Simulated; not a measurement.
SnI₄: Electric field gradients

The cell is an entry of the Crystallography Open Database (COD), its atoms then relaxed with PBE in this cell.

Space group Pa-3 (No. 205); a = 12.2600 Å.

| site | Wyckoff | site symmetry | x | y | z |
| --- | --- | --- | --- | --- | --- |
| Sn | 8c | .3. | 0.1292 | 0.1292 | 0.1292 |
| I9 | 8c | .3. | 0.2565 | 0.2565 | 0.2565 |
| I17 | 24d | 1 | 0.0051 | 0.9991 | 0.2577 |

One atom of each set is listed.

The numbers come from a DFT calculation (PBE, plane waves and PAW, scalar-relativistic, 420 eV cutoff, Γ-centred 3×3×3 k-points, Fermi–Dirac smearing 0.02 eV).

Conventions: |V_zz| ≥ |V_yy| ≥ |V_xx|, η = (V_xx − V_yy)/V_zz, C_Q = eQV_zz/h.

¹²⁷I: I = 5/2, Q = -688.2 mb. Nuclear quadrupole moments: year-2017 set (Pyykkö).

**Question.** What field gradients does the calculation give at each kind of site?

**Answer.** 

```json
{"site": "Sn", "atoms": "8", "first shell": "4 I at 2.70–2.71 Å", "V_zz (10²¹ V/m²)": "-0.43", "η": "0.00", "C_Q (MHz)": "–"}
{"site": "I9", "atoms": "8", "first shell": "1 Sn at 2.70 Å", "V_zz (10²¹ V/m²)": "86.7", "η": "0.00", "C_Q (MHz)": "-1443"}
{"site": "I17", "atoms": "24", "first shell": "1 Sn at 2.71 Å", "V_zz (10²¹ V/m²)": "84.9", "η": "0.01", "C_Q (MHz)": "-1413"}
```

An axis of threefold or higher order runs through Sn and I9, so V_zz lies along it and η is zero. At I17 V_zz points along its bond to Sn (within 1°).

Sn has no stable isotope with a ground-state quadrupole moment in the table, so no C_Q is given.

Without spin–orbit coupling the gradients at and beside I can be off by some per cent, at some sites by more.

Time and hardware: a run of the calculation behind this (40 atoms in its input) needed 5.7 min on 4 threads of Intel Xeon Platinum 8259CL (Skylake/Cascade Lake), with a peak memory of 7.6 GiB. The command was `dft run input.yaml --threads 4 --pin off --max-ram 10240MiB --backend cpu --events-out ev --progress --plain --runs-dir out`. The host was shared, and the program was a development build.
